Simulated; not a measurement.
# SiO2 (Ima2): further runs

Aim: see how the results for SiO2 move with the level of theory and the settings. Levels: LDA, PBE, PBEsol, RPBE. Tasks: relaxation of cell and atoms.

Everything below comes from runs of the program. Logs are shortened: lines on timing, memory, paths and dates and some standing lists are left out, and cuts for length are marked.

## 1. The crystal as given

The structure is orthorhombic, space group Ima2 (No. 46). Conventional cell: a = 10.217 Å, b = 7.958 Å, c = 4.957 Å, α = 90.00°, β = 90.00°, γ = 90.00°. Si (site symmetry 1) has 4 O at 1.61 to 1.62 Å as nearest neighbours. O (site symmetry 2) has 2 Si at 1.61 Å as nearest neighbours. O (site symmetry m) has 2 Si at 1.62 Å as nearest neighbours. Around O (site symmetry 1) lie 2 Si at 1.62 Å.

## 2. Relaxation of cell and atoms, LDA

The input, input.yaml:

```yaml
crystal:
  lattice:
    - [-5.1085, 3.97895, 2.47825]
    - [5.1085, -3.97895, 2.47825]
    - [5.1085, 3.97895, -2.47825]
  atoms:
    - { symbol: Si, position: [0.1434, 0.89817, 0.04157] }
    - { symbol: Si, position: [0.8566, 0.10183, 0.95843] }
    - { symbol: Si, position: [0.1434, 0.60183, 0.74523] }
    - { symbol: Si, position: [0.8566, 0.39817, 0.25477] }
    - { symbol: O, position: [0.90569, 0.90569, 0.0] }
    - { symbol: O, position: [0.90569, 0.40569, 0.5] }
    - { symbol: O, position: [0.0339, 0.70843, 0.82547] }
    - { symbol: O, position: [0.88296, 0.20843, 0.17453] }
    - { symbol: O, position: [0.12464, 0.7359, 0.23008] }
    - { symbol: O, position: [0.50582, 0.89456, 0.76992] }
    - { symbol: O, position: [0.12464, 0.39456, 0.88874] }
    - { symbol: O, position: [0.50582, 0.2359, 0.11126] }
hamiltonian:
  xc: lda
  pseudopotentials: { kind: paw }
kpoints:
  mp_grid: { grid: [6, 6, 6] }
scf:
  occupations: { method: fermi_dirac, width: 0.05 }
output:
  forces: true
  stress: true
  eigenvalues: true
relax:
  f_tol: 0.01
  max_steps: 40
  cell: { stress_tol: 0.05 }
```

Potentials or basis: built-in PAW.

The run is started by

```
$ dft run input.yaml --threads 4 --pin off --max-ram 11264MiB --backend cpu --events-out ev --progress --plain --runs-dir out
```

The program printed:

```text
Warning: RAYON_NUM_THREADS=4 ignored (pool sized by the plan → 4); use --threads N
Engine: dft, aarch64-unknown-linux-gnu
Pseudopotentials: kind: paw
Pseudopotential: Si, paw, valence charge 4, recommended cutoff 420 eV (normal), Si.paw
Pseudopotential: O, paw, valence charge 6, recommended cutoff 420 eV (normal), O.paw
Functional definition: SPW92
  exchange = slater_x
  correlation = pw_c
Crystal: 12 atoms, lattice volume = 201.496 Å³
Basis set: ecut = 420 eV, 3965 PW (Γ)
Bands: 44, of which v1, the nominal top of the filled ones, is band 32 counted from 1 (31 counted from 0)
Symmetry: 4 space group operations
Space group: Ima2 (ITA 46), of the structure as read, at distance tolerance 5.9e-5 Å
k-points: 46 of 216 (time reversal used)
Non-local potential: Si, projectors of the file, l = 0: 2, l = 1: 2, l = 2: 2
Non-local potential: O, projectors of the file, l = 0: 2, l = 1: 2, l = 2: 1
PAW form: soft (Blöchl's): semilocal exchange-correlation on the pseudo side does not see the compensation charge
PAW frozen core: Si, regenerated for the run's functional, and the local potential with it (the file was generated under x = pbe(κ = 0.804, μ = 0.2195149727645171), c = pbe(β = 0.06672455060314922))
PAW frozen core: O, regenerated for the run's functional, and the local potential with it (the file was generated under x = pbe(κ = 0.804, μ = 0.2195149727645171), c = pbe(β = 0.06672455060314922))
PAW one-centre angular grid: Si, 110 points (default); XC on 64 Gauss nodes
PAW one-centre angular grid: O, 110 points (default); XC on 64 Gauss nodes
Initial density: superposition of atomic densities (neutral atoms: chi_scale 0, normalization atom), corrected by the library's trained network
Initial wavefunctions: pseudopotential atomic-orbital guess
Functional: x = slater, c = lda
SCF iter   1: F=—  HF=-6890.556579 eV  |F-HF|=—  |Δ(HF+E_count)|=         —  Δρ=1.13e-2  dr2=2.32e-1  ethr=1.77e-3  ⟨swp⟩=7.3  Hψ=10895  notcnv=0  defer=82
preconditioner: auto → Resta (q_TF=auto, 2.254 Å⁻¹)  ε∞=2.7  [insulator: Δε(μ)=5.512 eV  Ē_g=16.144 eV  σ=0.050 eV  W_gap=1.00  n_scr=44 (ndim 8)  ℏωp=20.9 eV  f_vac=0.319  D(μ)=0.00/eV (n_scr^D=0)  ε∞_Penn≈2.7  vacuum switching on, ρ_ref=1.9e-2 e/Å³]
[... 215 lines left out ...]
  E_paw        = -3132.743013  (= ΣΔE_a)
  E_vpaw       = -318.627245  (= ΣTr[D̂ρ^β])
  E_aug_tail   = 0.021320  (compensation charges beyond the density's cutoff)
  E_ewald      = -1415.745016
  E_core_change = 1.112695  (= ΣΔE_core)
  E_smearing   = -0.000000  (= −TS)
  E_closure    = 0.000000  (closes the sum)
  Σ components = -6890.611641   (vs F -6890.611641, Δ=0.00e0)
--- Forces (eV/Å), atoms counted from 1 ---
  atom   1  Si    -0.00016267     0.00003198     0.00054183
  atom   2  Si     0.00016267    -0.00003198     0.00054183
  atom   3  Si     0.00016267     0.00003198     0.00054183
  atom   4  Si    -0.00016267    -0.00003198     0.00054183
  atom   5  O      0.00000000     0.00000000    -0.00011778
  atom   6  O      0.00000000     0.00000000    -0.00011778
  atom   7  O      0.00000000     0.00037947    -0.00004908
  atom   8  O      0.00000000    -0.00037947    -0.00004908
  atom   9  O      0.00003607     0.00023252    -0.00045908
  atom  10  O     -0.00003607    -0.00023252    -0.00045908
  atom  11  O     -0.00003607     0.00023252    -0.00045908
  atom  12  O      0.00003607    -0.00023252    -0.00045908
  max |Σ_I F_I| component: 2.72e-6 eV/Å
--- Stress (GPa, compression-positive) ---
       -0.033025       0.000000       0.000000
        0.000000       0.030713       0.000000
        0.000000       0.000000       0.007904
  P = ⅓ Tr σ = 0.0019 GPa (0.019 kbar)
--- Band table (eV; the first three rows and the last of 46) ---
  k-point 0: bands = ["-19.9124", "-18.9482", "-18.4484", "-18.3643", "-17.7982", "-17.7401", "-17.7267", "-17.7176", "-9.2917", "-8.9282", "-8.4231", "-6.3966", "-6.3050", "-6.1311", "-6.1221", "-5.6538", "-4.1828", "-3.7357", "-3.3081", "-3.1543", "-2.7677", "-2.6651", "-2.6476", "-2.5584", "-2.0603", "-2.0556", "-1.8397", "-1.8009", "-1.7364", "-1.2107", "-1.1040", "-1.0016", "4.9321", "8.0530", "8.3945", "8.4486", "8.6004", "8.8348", "8.9242", "8.9306", "9.3172", "9.3722", "9.9307", "10.1950"]
  k-point 1: bands = ["-19.8814", "-19.0371", "-18.5090", "-18.2461", "-17.7890", "-17.7429", "-17.7234", "-17.7193", "-9.4389", "-8.9757", "-8.1734", "-6.4377", "-6.2710", "-6.1489", "-6.0964", "-5.6956", "-4.1641", "-3.7341", "-3.3201", "-3.1359", "-2.7733", "-2.7307", "-2.6603", "-2.5618", "-2.2075", "-2.0412", "-1.9086", "-1.8560", "-1.5007", "-1.1875", "-1.1319", "-0.9404", "5.0881", "7.7252", "8.2270", "8.5425", "8.6308", "8.6988", "8.9474", "9.1559", "9.3094", "9.5500", "9.8952", "10.2560"]
  k-point 2: bands = ["-19.8025", "-19.2115", "-18.5376", "-18.1277", "-17.7673", "-17.7432", "-17.7246", "-17.7179", "-9.6691", "-8.9845", "-7.8067", "-6.5359", "-6.1906", "-6.1537", "-6.0642", "-5.8028", "-4.1177", "-3.7339", "-3.3173", "-3.1151", "-2.9575", "-2.7493", "-2.6448", "-2.5740", "-2.3254", "-2.1337", "-1.9263", "-1.8878", "-1.2841", "-1.1550", "-1.1198", "-0.8621", "5.5090", "7.0106", "8.2462", "8.4614", "8.5248", "8.8113", "9.0248", "9.2649", "9.5208", "9.5809", "9.8256", "10.3579"]
  k-point 45: bands = ["-19.5064", "-19.4477", "-18.9452", "-17.7713", "-17.7429", "-17.7386", "-17.7232", "-17.7067", "-10.3325", "-8.2009", "-7.2415", "-7.1466", "-6.5204", "-6.0958", "-5.8888", "-5.6853", "-4.0144", "-3.8339", "-3.3657", "-3.3631", "-2.9606", "-2.8208", "-2.7278", "-2.4804", "-2.3480", "-2.3044", "-2.0497", "-1.8786", "-1.2114", "-1.1514", "-0.7671", "-0.7656", "6.8297", "6.9028", "7.3917", "7.4500", "8.3122", "8.5018", "9.1170", "9.6742", "9.6878", "9.9788", "10.0231", "10.2901"]
--- Relaxed structure (13 steps of the walk, 12 accepted, 4 SCFs on fresh bases) ---
  F+E_penalty+E_count = -6890.61164110 eV   max|allowed force component| = 5.421e-4 eV/Å   (the final SCF, on the basis selected at the relaxed cell)
  cell:  # Å, volume = 212.3928 Å³
    - [-4.90566893887727, 4.256396850913942, 2.5429594643610587]
    - [4.90566893887727, -4.256396850913942, 2.5429594643610587]
    - [4.90566893887727, 4.256396850913942, -2.5429594643610587]
  atoms:
    - { symbol: Si, position: [0.14975779197572187, 0.9074527091974114, 0.05796149810151141] }
    - { symbol: Si, position: [0.8494912110958999, 0.09179629387421025, 0.9420385018984887] }
    - { symbol: Si, position: [0.14975779197572167, 0.5917962938742104, 0.7423050827783104] }
    - { symbol: Si, position: [0.8494912110959001, 0.4074527091974114, 0.25769491722168963] }
    - { symbol: O, position: [0.9379397095692168, 0.9379397095692168, -8.674056765906943e-20] }
    - { symbol: O, position: [0.937939709569217, 0.43793970956921696, 0.5] }
    - { symbol: O, position: [0.07645566957678414, 0.7262858554879241, 0.8501698140888599] }
    - { symbol: O, position: [0.8761160413990641, 0.2262858554879241, 0.14983018591113997] }
    - { symbol: O, position: [0.0773932645177901, 0.7316957681245313, 0.22798360077108415] }
    - { symbol: O, position: [0.5037121673534473, 0.8494096637467059, 0.7720163992289157] }
    - { symbol: O, position: [0.07739326451779027, 0.34940966374670596, 0.8456974963932589] }
    - { symbol: O, position: [0.5037121673534473, 0.23169576812453144, 0.15430250360674133] }
```

Run time: 2.8 min. Hardware: 4 threads of Arm Neoverse V2, shared host; peak memory 0.77 GiB.

Results:

```
Free energy                            : -6890.6116 eV
Relaxed volume                         : 17.70 Å³/atom
Relaxed cell                           : a = 6.975 Å, b = 6.975 Å, c = 6.975 Å, α = 90.61°, β = 104.79°, γ = 137.24°
Space group after relaxing (to 0.05 Å) : Ima2 (No. 46)
Energy gained by relaxing              : 9.8 meV/atom
Ionic steps                            : 16
Pressure after relaxing                : 0.0 GPa
Band gap on the k mesh                 : 5.68 eV, indirect (least direct gap 5.93 eV)
```

Step by step:
| step | energy change (eV) | largest force (eV/Å) | volume (Å³) |
| --- | --- | --- | --- |
| 1 | 0.0000 | 0.4468 | 201.50 |
| 2 | -0.0307 | 0.3382 | 200.60 |
| 3 | -0.0645 | 0.1205 | 200.21 |
| 4 | -0.0689 | 0.1469 | 206.34 |
| 5 | -0.0665 | 0.0261 | 207.61 |
| 6 | -0.0662 | 0.0016 | 207.71 |
| 7 | -0.1033 | 0.0033 | 207.71 |
| 8 | -0.1012 | 0.0282 | 210.09 |
| 9 | -0.0992 | 0.0084 | 210.88 |
| 10 | -0.1147 | 0.0076 | 210.88 |
| 11 | -0.1125 | 0.0034 | 211.90 |
| 12 | -0.1117 | 0.0049 | 212.16 |
| 13 | -0.1172 | 0.0051 | 212.16 |
| 14 | -0.1168 | 0.0137 | 212.39 |
| 15 | -0.1168 | 0.0006 | 212.39 |
| 16 | -0.1180 | 0.0006 | 212.39 |

Final structure:
```yaml
crystal:
  lattice:
    - [-4.90567, 4.25640, 2.54296]
    - [4.90567, -4.25640, 2.54296]
    - [4.90567, 4.25640, -2.54296]
  atoms:
    - { symbol: Si, position: [0.14976, 0.90745, 0.05796] }
    - { symbol: Si, position: [0.84949, 0.09180, 0.94204] }
    - { symbol: Si, position: [0.14976, 0.59180, 0.74231] }
    - { symbol: Si, position: [0.84949, 0.40745, 0.25769] }
    - { symbol: O, position: [0.93794, 0.93794, 0.00000] }
    - { symbol: O, position: [0.93794, 0.43794, 0.50000] }
    - { symbol: O, position: [0.07646, 0.72629, 0.85017] }
    - { symbol: O, position: [0.87612, 0.22629, 0.14983] }
    - { symbol: O, position: [0.07739, 0.73170, 0.22798] }
    - { symbol: O, position: [0.50371, 0.84941, 0.77202] }
    - { symbol: O, position: [0.07739, 0.34941, 0.84570] }
    - { symbol: O, position: [0.50371, 0.23170, 0.15430] }
```

Levels at points of the mesh, in eV from the valence-band top:
```tsv
k point	band 29	band 30	band 31	band 32	band 33	band 34	band 35	band 36
(0.00, 0.00, 0.00)	-0.99	-0.47	-0.36	-0.26	5.68	8.80	9.14	9.19
(0.00, 0.00, -0.50)	-0.49	-0.41	-0.31	-0.09	6.67	7.23	9.04	9.08
(0.00, -0.50, 0.00)	-0.88	-0.88	-0.18	-0.18	7.95	7.95	8.99	8.99
(0.00, -0.50, -0.50)	-0.85	-0.76	-0.51	0.00	7.91	8.22	8.73	8.75
(-0.50, -0.50, -0.50)	-0.47	-0.41	-0.02	-0.02	7.58	7.65	8.14	8.20
```

Caveat: the plane-wave basis is chosen anew once the cell has moved, so the energies of steps on either side of that aren't comparable; the pressure holds a Pulay correction of +0.6 GPa for the finite cutoff; the PAW data sets come from PBE, with cores solved anew for the run's functional, which leaves a small shift of forces and pressure. A k mesh can miss the band edges.

(Continued in part 2 of 2.)
